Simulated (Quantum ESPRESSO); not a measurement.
**TmSb under changes of volume**

One of the cells (28.448 Å³/atom); the others are scaled copies at fixed shape and fractional positions:

```
Tm Sb
1.0
     0.00000    3.05270    3.05270
     3.05270    0.00000    3.05270
     3.05270    3.05270    0.00000
Tm Sb
1 1
Direct
  0.50000 0.50000 0.50000
  0.00000 0.00000 0.00000
```

| Quantity | Value |
| --- | --- |
| Program | Quantum ESPRESSO 7.5 |
| Functional | PBEsol |
| Potentials or basis | SSSP 1.3 efficiency PBE |
| Cutoff | 748 eV |
| Density cutoff | 5987 eV |
| k mesh | 8 × 8 × 8 |
| Occupations | fermi-dirac, width 0.05 eV |
| Spin | collinear spin, ferromagnetic start |
| Starting moments | [2.0, 0.0] μB |

```tsv
volume (Å³/atom)	energy over the lowest point (meV/atom)	pressure (GPa)	moment (μB per cell)
26.741	?	?	?
27.310	5.36	2.3	1.52
27.879	29.66	1.1	1.52
28.448	0.00	0.1	1.54
29.017	29.97	-1.0	1.52
29.586	6.77	-1.9	1.54
30.155	14.90	-2.7	1.54
```

Task: What does the run at 26.741 Å³/atom give?

Result: Energy over the lowest point 45.76 meV/atom; pressure 3.7 GPa; moment 1.51 μB per cell.

The energies don't lie on one smooth curve, so no fit is given. The run at 27.310 Å³/atom lies farthest off, from a change of basis, grid or state.

Energies are extrapolated to zero smearing.

Caveats: the potentials were made for another functional, which shifts forces and pressure; the magnetic or orbital state may not be the lowest; without U or exact exchange the f levels are misplaced, which can close gaps and shift moments and volumes.

Run times: 7 timed runs behind this (PBEsol single point; inputs of 2 atoms) took 3 to 4.6 min of wall time each (median 3.4 min), on 2 MPI ranks of Arm Neoverse V2. Launch command: `OMP_NUM_THREADS=1 mpirun -n 2 pw.x -nk 2 -in pw.in > pw.out`. The hosts were shared, so the times are rough.
